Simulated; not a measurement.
Fe2O3 (Hematite): the effect of dispersion

The system is Fe2O3 (Hematite).

```
Fe O
1.0
     2.51900    1.45435    4.59067
    -2.51900    1.45435    4.59067
     0.00000   -2.90869    4.59067
Fe O
4 6
Direct
  0.35530 0.35530 0.35530
  0.14470 0.14470 0.14470
  0.64470 0.64470 0.64470
  0.85530 0.85530 0.85530
  0.55590 0.25000 0.94410
  0.25000 0.94410 0.55590
  0.94410 0.55590 0.25000
  0.44410 0.75000 0.05590
  0.75000 0.05590 0.44410
  0.05590 0.44410 0.75000
```

Alike in all runs:

- Program: an electronic-structure code
- Task: relaxation of cell and atoms
- Functional: PBE
- Potentials or basis: built-in PAW
- Cutoff: 420 eV (not typed: the program's choice for these potentials)
- k mesh: 7 × 7 × 7
- Occupations: fermi-dirac, width 0.05 eV
- Spin: collinear spin, ferromagnetic start
- Starting moments: [3.0, 3.0, 3.0, 3.0, 0.0, 0.0, 0.0, 0.0, 0.0, 0.0] μB

Each run relaxes the cell or the atoms first.

```tsv
dispersion	relaxed volume (Å³/atom)	relaxed volume (Å³/atom)
none	?	?
D3(BJ)	8.63	8.63
D3(BJ)-ATM	8.65	8.65
D4	8.61	8.61
```

Problem. What does the run with dispersion none give?

Solution. Relaxed volume 8.75 Å³/atom; relaxed volume 8.75 Å³/atom.

Caveats: the plane-wave basis is chosen anew once the cell has moved, so the energies of steps on either side of that aren't comparable; only a ferromagnetic start was run, and an antiferromagnetic order may lie lower in energy; pairwise dispersion overbinds metals, which lowers pressure and volume (some runs).

Timing: 4 timed runs behind this (inputs of 10 atoms) needed 3.3 to 3.7 min of wall time each, on 4 threads of Arm Neoverse V1. For example: PBE+D3(BJ) cell relaxation, 3.3 min; PBE cell relaxation, 3.5 min; PBE+D4 cell relaxation, 3.7 min. Launch command: `dft run input.yaml --threads 4 --pin off --max-ram 11264MiB --backend cpu --events-out ev --progress --plain --runs-dir out`. Each time covers all that its run computed. The hosts were shared, and the program was a development build.
